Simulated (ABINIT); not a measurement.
**BaO in ABINIT: convergence with k mesh**

Input of the first run (k mesh 1 × 1 × 1); the others differ in this setting and in those tied to it:

The input run.abi:

```
pp_dirpath "./"
pseudos "Ba.upf, O.upf"

acell 3*1.0 Angstrom
rprim
     0.0000000000     2.7500000000     2.7500000000
     2.7500000000     0.0000000000     2.7500000000
     2.7500000000     2.7500000000     0.0000000000
ntypat 2
znucl 56 8
natom 2
typat 1 2
xcart
     0.0852838124    -0.0325784060    -0.0096035882
     5.2456898045     5.2305672712     5.2463757751
chkprim 0
chksymtnons 0
tolsym 1.0e-6

ecut 42.0

kptopt 1
ngkpt 1 1 1
nshiftk 1
shiftk 0.0 0.0 0.0

ixc 11

nband 12
occopt 3
tsmear 0.00367493

nstep 100
tolvrs 1.0e-10

iomode 3
prtwf 0
prtden 0
prteig 0
prtebands 0
enunit 2
```

Potentials or basis: PseudoDojo NC SR PBE v0.5 standard.

Run with:

```bash
$ abinit run.abi > log 2>&1
```

The cell isn't the ideal one: atoms moved at random, drawn with an rms of 0.05 Å.

Hardware: 1 thread of Arm Neoverse V1, with other jobs on the host.

```
   k mesh  energy less the tightest run, at zero smearing (meV/atom)  pressure (GPa)  largest force (eV/Å)  gap on the mesh (eV)  SCF cycles  CPU time (s)  peak memory (GiB)
1 × 1 × 1                                                    3163.59           32.82                 1.193                 3.216          16           3.6               0.07
2 × 2 × 2                                                      31.32            2.50                 0.187                 1.897          16            13               0.08
3 × 3 × 3                                                       7.24            2.84                 0.003                 2.666          17            38               0.08
4 × 4 × 4                                                       1.26            2.85                 0.021                 1.989          16            84                0.1
5 × 5 × 5                                                       0.16            2.83                 0.025                 2.256          15           150               0.12
6 × 6 × 6                                                       0.03            2.83                 0.026                 1.993          15           260               0.15
8 × 8 × 8                                                       0.00            2.83                 0.026                 1.993          15           600               0.25
```

Against the tightest run, the energy stays within 1 meV/atom from 5 × 5 × 5 on; the pressure stays within 0.1 GPa from 3 × 3 × 3 on; the largest force stays within 0.005 eV/Å from 4 × 4 × 4 on; the gap on the mesh stays within 0.01 eV from 6 × 6 × 6 on. Meshes of other sizes hit other points, so gaps and Fermi surfaces needn't settle smoothly. The tightest run that finished is the yardstick and may itself not be fully converged.

Caveat, for the tightest run too: spin-orbit coupling is left out, which moves the levels of the heavy elements.
